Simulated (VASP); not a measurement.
The system is Ti3NbAl2C2.

```
Nb Ti Al C
1.0
     3.06789    0.00000    0.00000
    -1.53395    2.65687    0.00000
     0.00000    0.00000   13.86128
Nb Ti Al C
1 3 2 2
Direct
  0.00000 0.00000 0.41113
  0.00000 0.00000 0.08311
  0.66667 0.33333 0.91646
  0.66667 0.33333 0.58627
  0.66667 0.33333 0.24692
  0.00000 0.00000 0.75153
  0.33333 0.66667 0.99972
  0.33333 0.66667 0.50486
```

The cell comes from a database or a generator and needn't be the stable form of this composition.

- Program: VASP 6.6.1
- Task: single point
- Functional: PBE
- Potentials or basis: VASP PAW PBE potentials, release 64 (Nb_sv, Ti_sv, Al, C)
- Cutoff: 520 eV
- k mesh: 10 × 10 × 2
- Occupations: fermi-dirac, width 0.05 eV
- Spin: no spin polarisation

On this cell: pressure -0.1 GPa; largest force 0.229 eV/Å; band gap on the k mesh none (metal or under the smearing width).

The same run follows on a disturbed copy (atoms moved at random, drawn with an rms of 0.05 Å):

```
CELL_PARAMETERS angstrom
3.06789 0.00000 0.00000
-1.53395 2.65687 0.00000
0.00000 0.00000 13.86128
ATOMIC_POSITIONS crystal
Nb 0.98913 0.96300 0.40902
Ti 0.98961 0.01558 0.08432
Ti 0.67998 0.36075 0.91504
Ti 0.67273 0.34707 0.58659
Al 0.67027 0.34144 0.24862
Al 0.00994 0.01314 0.75290
C 0.34659 0.66086 0.00335
C 0.33532 0.66514 0.50347
```

**Question.** What does the disturbed cell give?

**Answer.** The energy (extrapolated to zero smearing) moves by +25.1 meV/atom; pressure -0.3 GPa; largest force 1.678 eV/Å; band gap on the k mesh none (metal or under the smearing width).

Forces on the atoms (eV/Å):
```
Nb  -0.189  0.924  0.731
Ti   0.922 -0.441  0.045
Ti   0.319 -0.641  0.714
Ti   0.125 -0.343 -0.282
Al  -0.023 -0.160 -0.333
Al  -0.019  0.033 -0.158
C   -1.164  0.969 -0.722
C    0.029 -0.340  0.005
```

Stress tensor (GPa, compression positive):
```
 0.15  0.09  0.78
 0.09 -0.11 -0.65
 0.78 -0.65 -0.95
```

Of two timed runs behind this (PBE single point; inputs of 8 atoms), the shorter took 90 s of wall time and the longer 5.2 min, on one MPI rank of Intel Xeon 6975P-C (Granite Rapids). Launch command: `mpirun -np 1 vasp_std > vasp.out`. The hosts were shared with other jobs.
